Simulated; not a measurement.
# TiSe2: response to strain, part 2 of 2

Aim: deform TiSe2 (equal xx and yy strain of -1 %) and compute stress, forces and field gradients with LAPW, PAW and all-electron datasets made for the crystal.

DFT PBEsol; a database cell (COD). «Crystal datasets» are all-electron PAW datasets made for this crystal. Earlier steps stand in the parts before.

**5. All-electron PAW on datasets made for the crystal**

A COD entry behind a cell of this session may itself be a prediction, so a difference from it is no test against experiment.

The input, input.yaml:

```yaml
crystal:
  lattice:
    - [3.5006417885, 0.0, 0.0]
    - [-1.7503208943, 3.0316447185, 0.0]
    - [0.0, 0.0, 6.004]
  atoms:
    - { symbol: Ti, position: [0.0, 0.0, 0.0] }
    - { symbol: Se, position: [0.3333333333, 0.6666666667, 0.2552] }
    - { symbol: Se, position: [0.6666666667, 0.3333333333, 0.7448] }
kpoints:
  mp_grid: { grid: [12, 12, 6] }
scf:
  occupations: { method: fermi_dirac, width: 0.03 }
hamiltonian:
  xc: pbesol
  pseudopotentials: { kind: all_electron, datasets: crystal }
output:
  forces: true
  stress: true
  eigenvalues: true
  efg: { contact_densities: true }
```

On the command line:

```sh
$ dft run input.yaml --threads 1 --pin off --max-ram 6144MiB --backend cpu --events-out ev --progress --plain --runs-dir out
```

Output:

```text
hamiltonian.pseudopotentials.datasets: crystal makes datasets for this crystal and solves the spheres of its atoms anew in each pass: cutoff 220.0 eV, the density's 1100.0 eV; for an error of 0.50 meV an atom under PBE, 1.5 meV for the cell; an energy difference from a run of another recipe may be off by several times the error for the cell, under r2SCAN by more, where some 0.1 meV an atom stays at smaller errors; Ti in spheres of 1.376 Å, 4 of its electrons in bands, 8 on its site; Se in spheres of 1.159 Å, 6 of its electrons in bands, 10 on its site; only band paths and densities of states list, in semicore columns, the levels of the semicore shells that are solved separately: 3s of Ti, 3p of Ti, 3d of Se
Engine: dft
Pseudopotentials: kind: all_electron
Pseudopotential: Ti, paw, valence charge 12, recommended cutoff 220 eV (normal), Koelling and Harmon's equation, gaussian nucleus
Pseudopotential: Se, paw, valence charge 16, recommended cutoff 220 eV (normal), Koelling and Harmon's equation, gaussian nucleus
Functional definition: PBEsol
  exchange = pbesol_x
  correlation = pbesol_c
Crystal: 3 atoms, lattice volume = 63.719 Å³
Basis set: ecut = 220 eV, 501 PW (Γ), exchange–correlation on 40×40×72 points (8 copies of the dense FFT grid, shifted against one another)
Bands: 12, of which v1, the nominal top of the filled ones, is band 8 counted from 1 (7 counted from 0)
Symmetry: 12 space group operations
Space group: P-3m1 (ITA 164), of the structure as read, at distance tolerance 4.0e-5 Å
k-points: 100 of 864
Non-local potential: Ti, projectors of the file, l = 0: 1, l = 1: 1, l = 2: 2
Non-local potential: Se, projectors of the file, l = 0: 1, l = 1: 1
PAW form: soft (Blöchl's): semilocal exchange-correlation on the pseudo side does not see the compensation charge
PAW one-centre angular grid: Ti, 590 points (default); XC on its mesh's 1951 points in the sphere
PAW one-centre angular grid: Se, 110 points (default); XC on its mesh's 1847 points in the sphere
Initial density: superposition of atomic densities (neutral atoms: chi_scale 0, normalization atom)
Initial wavefunctions: pseudopotential atomic-orbital guess
Functional: x = pbesol(κ = 0.804, μ = 0.12345679012345678), c = pbesol(β = 0.046)
iter 1 solved again at ethr=1.13e-2 eV; its pass at ethr=1.00e-1 eV (dr2=1.81e0 eV) is discarded
SCF iter   1: F=—  HF=-155373.035568 eV  |F-HF|=—  |Δ(HF+E_count)|=         —  Δρ=4.88e-2  dr2=1.86e0  ethr=1.13e-2  ⟨swp⟩=2.2  Hψ=6550  notcnv=0
preconditioner: auto → Kerker (q_TF=auto, 2.167 Å⁻¹)  [metal: Δε(μ)=0.012 eV  Ē_g=7.412 eV  σ=0.030 eV  W_gap=0.10  n_scr=10 (ndim 8)  ℏωp=18.6 eV  f_vac=0.000  D(μ)=0.42/eV (n_scr^D=2)]
SCF iter   2: F=—  HF=-155372.776403 eV  |F-HF|=—  |Δ(HF+E_count)|=   2.59e-1  Δρ=2.43e-2  dr2=1.20e0  ethr=1.13e-2  ⟨swp⟩=3.4  Hψ=2874  notcnv=0
SCF iter   3: F=—  HF=-155372.677412 eV  |F-HF|=—  |Δ(HF+E_count)|=   9.90e-2  Δρ=1.33e-2  dr2=2.69e-1  ethr=7.52e-3  ⟨swp⟩=2.0  Hψ=2401  notcnv=0
SCF iter   4: F=—  HF=-155372.627535 eV  |F-HF|=—  |Δ(HF+E_count)|=   4.99e-2  Δρ=6.00e-3  dr2=3.48e-2  ethr=1.68e-3  ⟨swp⟩=3.4  Hψ=3606  notcnv=0  defer=5
SCF iter   5: F=—  HF=-155372.623508 eV  |F-HF|=—  |Δ(HF+E_count)|=   4.03e-3  Δρ=2.39e-3  dr2=1.59e-2  ethr=2.18e-4  ⟨swp⟩=3.0  Hψ=2601  notcnv=0  defer=4
SCF iter   6: F=—  HF=-155372.624876 eV  |F-HF|=—  |Δ(HF+E_count)|=   1.37e-3  Δρ=1.69e-3  dr2=5.58e-3  ethr=9.94e-5  ⟨swp⟩=2.1  Hψ=2386  notcnv=0  defer=2
iter 7 solved again at ethr=3.16e-6 eV; its pass at ethr=3.49e-5 eV (dr2=5.06e-4 eV) is discarded
SCF iter   7: F=—  HF=-155372.624479 eV  |F-HF|=—  |Δ(HF+E_count)|=   3.97e-4  Δρ=4.39e-4  dr2=4.23e-4  ethr=3.16e-6  ⟨swp⟩=3.1  Hψ=4949  notcnv=0  defer=3
eigensolver tolerance schedule: the retry pair's looser diagonalisation over-reported the residual by 0.20 of it (diagonalisation noise at 0.22 of the residual, at the tolerance the schedule requests for it); recorded, not acted on — ethr = c·dr2/N_el stays at c = 1.0e-1
SCF iter   8: F=—  HF=-155372.624476 eV  |F-HF|=—  |Δ(HF+E_count)|=   2.65e-6  Δρ=1.56e-4  dr2=2.23e-5  ethr=2.64e-6  ⟨swp⟩=2.8  Hψ=2137  notcnv=0  defer=1
SCF iter   9: F=—  HF=-155372.624482 eV  |F-HF|=—  |Δ(HF+E_count)|=   5.37e-6  Δρ=4.29e-5  dr2=3.28e-6  ethr=1.40e-7  ⟨swp⟩=3.8  Hψ=2757  notcnv=0  defer=1
SCF iter  10: F=—  HF=-155372.624482 eV  |F-HF|=—  |Δ(HF+E_count)|=   5.20e-8  Δρ=1.16e-5  dr2=2.06e-7  ethr=2.05e-8  ⟨swp⟩=2.3  Hψ=2053  notcnv=0  defer=1
SCF iter  11: F=-155372.624482 eV  HF=-155372.624482 eV  |F-HF|=1.02e-8  |Δ(HF+E_count)|=   4.53e-8  Δρ=4.66e-6  dr2=2.16e-8  ethr=1.29e-9  ⟨swp⟩=3.9  Hψ=2741  notcnv=0
SCF 1 converged in 11 iterations: F = -155372.624473 eV  dr2 = 2.16e-8
  Residual-converged pass: ⟨swp⟩=4.6  Hψ=3619  notcnv=0  max |occ|·‖R‖ = 6.4e-6 eV (tolerance 6.5e-6 eV)  dr2=1.95e-8  dr2_onsite=5.62e-9  max |Δocc| = 1.4e-8
SCF converged after 11 iterations
Free energy (F): -155372.624473 eV
Harris-Foulkes:  -155372.624473 eV  (|F-HF|=1.02e-8)
Internal energy: -155372.621847 eV  (E = F + TS)
E sigma→0 (E₀):  -155372.623160 eV
Entropy (-TS):   -0.002626 eV (-0.875 meV/atom)
Past the cutoff: the bands carry plane waves up to 1.75 times it, of which those up to 1.5 times it add -0.000591 eV an atom, each by itself; the spheres take 0.000132 eV an atom off the energy for waves past 1.75 times it
By the cutoff:   a pressure is off by up to 0.006 GPa (1.2 times the spheres' own share and the shells' term, over an atom's volume, and 0.004 GPa: a bound that held against runs at twice the plane waves)
Past the cutoffs: a stress includes 0.0026 GPa for waves and charges beyond them, in addition to the slope of what the spheres take
In the spheres:  the bands' charges fall short by 2.6e-7 e at most (sound up to 1e-3), those of shells solved beside the bands by 4.2e-7 e (sound up to 5e-4)
Fermi energy:    10.380440 eV
--- Per-component energies (eV) ---
  The terms above E_closure are by the made datasets' own strengths, without shells solved beside the bands.
--- Forces (eV/Å), atoms counted from 1 ---
  atom   1  Ti     0.00000000     0.00000000     0.00000000
  atom   2  Se     0.00000000    -0.00000000     0.05568791
  atom   3  Se    -0.00000000     0.00000000    -0.05568791
  max |Σ_I F_I| component: 2.31e-18 eV/Å
--- Stress (GPa, compression-positive) ---
       -0.891446       0.000000      -0.000000
        0.000000      -0.891446       0.000000
       -0.000000       0.000000      -0.193017
  P = ⅓ Tr σ = -0.6586 GPa (-6.586 kbar)
  It holds what live shells' own plane waves past their cutoff add
--- PAW observables at the nuclei: V_zz in 10²¹ V/m², potentials from the cell's mean, atoms counted from 1 ---
  atom   1  Ti V_zz =    -2.611893   η = 0.0000   by run symmetry: allowed
            electrostatic potential = -2525.394626 V   contact ρ = 56685.450072 e/Å³
  atom   2  Se V_zz =    -2.542818   η = 0.0000   by run symmetry: allowed
            electrostatic potential = -4709.722920 V   contact ρ = 262469.519678 e/Å³
  atom   3  Se V_zz =    -2.542818   η = 0.0000   by run symmetry: allowed
            electrostatic potential = -4709.722920 V   contact ρ = 262469.519678 e/Å³
--- Band table (eV; the first three rows and the last of 100) ---
  k-point 0: bands = ["-3.6839", "-2.2148", "4.8960", "8.1005", "8.1005", "10.5609", "10.8723", "10.8723", "10.9629", "10.9629"]
  k-point 1: bands = ["-3.6164", "-2.3313", "5.1633", "8.1136", "8.1136", "9.7425", "10.8643", "10.8643", "10.9097", "10.9097"]
  k-point 2: bands = ["-3.4347", "-2.6062", "5.8713", "8.1406", "8.1406", "8.5340", "10.7928", "10.7928", "10.8640", "10.8640"]
  k-point 99: bands = ["-1.8285", "-1.8285", "6.0128", "6.0128", "6.5074", "7.1818", "8.2804", "8.2804", "11.5613", "11.6843"]
```

It took 21 s on 1 thread of Arm Neoverse V2, shared host; peak memory 0.7 GiB.

In short: pressure -0.66 GPa; no gap; largest force 0.056 eV/Å; Vzz Ti1 -2.61 (η = 0.00), Se2 -2.54 (η = 0.00) (10²¹ V/m²).

**6. Side by side**

Stress (GPa, compression positive):

| method | xx | yy | zz | yz | xz | xy |
| --- | --- | --- | --- | --- | --- | --- |
| LAPW | -0.89 | -0.89 | -0.19 | 0.00 | 0.00 | 0.00 |
| PAW | -0.89 | -0.89 | -0.19 | 0.00 | 0.00 | 0.00 |
| crystal datasets | -0.89 | -0.89 | -0.19 | 0.00 | 0.00 | 0.00 |

Forces (eV/Å):

```
atom  LAPW x  LAPW y  LAPW z  PAW x  PAW y   PAW z  crystal datasets x  crystal datasets y  crystal datasets z
 Ti1   0.000   0.000   0.000  0.000  0.000   0.000               0.000               0.000               0.000
 Se2   0.000   0.000   0.056  0.000  0.000   0.056               0.000               0.000               0.056
 Se3   0.000   0.000  -0.056  0.000  0.000  -0.056               0.000               0.000              -0.056
```

| method | pressure (GPa) | largest force (eV/Å) | Vzz Ti1 (10²¹ V/m²) | Vzz Se2 (10²¹ V/m²) | SCF cycles, all passes |
| --- | --- | --- | --- | --- | --- |
| LAPW | -0.65 | 0.056 | – | – | 8 |
| PAW | -0.65 | 0.056 | -2.63 | -2.50 | 6 |
| crystal datasets | -0.66 | 0.056 | -2.61 | -2.54 | 11 |

**7. Outcome**

What follows sums up all 2 parts.

| quantity | value |
| --- | --- |
| pressure | LAPW -0.65, PAW -0.65, crystal datasets -0.66 GPa |
| largest shear or deviatoric stress (LAPW) | 0.47 GPa |

The largest part of the stress beyond the pressure is 0.47 GPa in size, in the zz component; the atoms are carried along and not relaxed. No run of the undeformed cell stands beside it, so the pressure holds what the given cell had before the change. PAW: stress within 0.01 GPa of LAPW, forces within 1 meV/Å. Crystal datasets: stress within 0.01 GPa of LAPW, forces within 1 meV/Å.
